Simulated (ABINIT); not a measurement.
Runs of ABINIT 10.8.3 (patched build) on Mg2Ge. Symmetry: Fm-3m, No. 225, cubic system. The conventional cell has a = 6.378 Å, b = 6.378 Å, c = 6.378 Å, α = 90.00°, β = 90.00°, γ = 90.00°. Ge (site symmetry m-3m) is surrounded by 8 Mg at 2.76 Å. Mg (site symmetry -43m) is surrounded by 4 Ge at 2.76 Å. 

```csv
level,V0 of scaled cells (Å³/atom),B0 (GPa)
RPBE,22.69,47
BLYP,22.63,45
AM05,21.54,(a)
PBEsol,(c),(d)
LDA,20.75,(b)
PBE,22.06,50
```

Alike in all rows: task equation of state; potentials or basis JTH PAW PBE v2.0; no spin polarisation; cell as given; k mesh 7 × 7 × 7; cutoff (eV) 707; smearing fermi-dirac 0.05 eV.

Task: Estimate the missing entries.

Result: (a) 52; (b) 57; (c) 21.47; (d) 53.

Caveats: pressures at fixed basis lie under the slope of the energies; the PAW data sets were made with another functional, which shifts forces and pressure a little (some runs).

Cost: 6 timed runs behind this (inputs of 3 atoms) took 4.7 to 5.8 min of wall time each (median 5.3 min), on one thread of Arm Neoverse V1. The hosts were shared, so the times are rough.
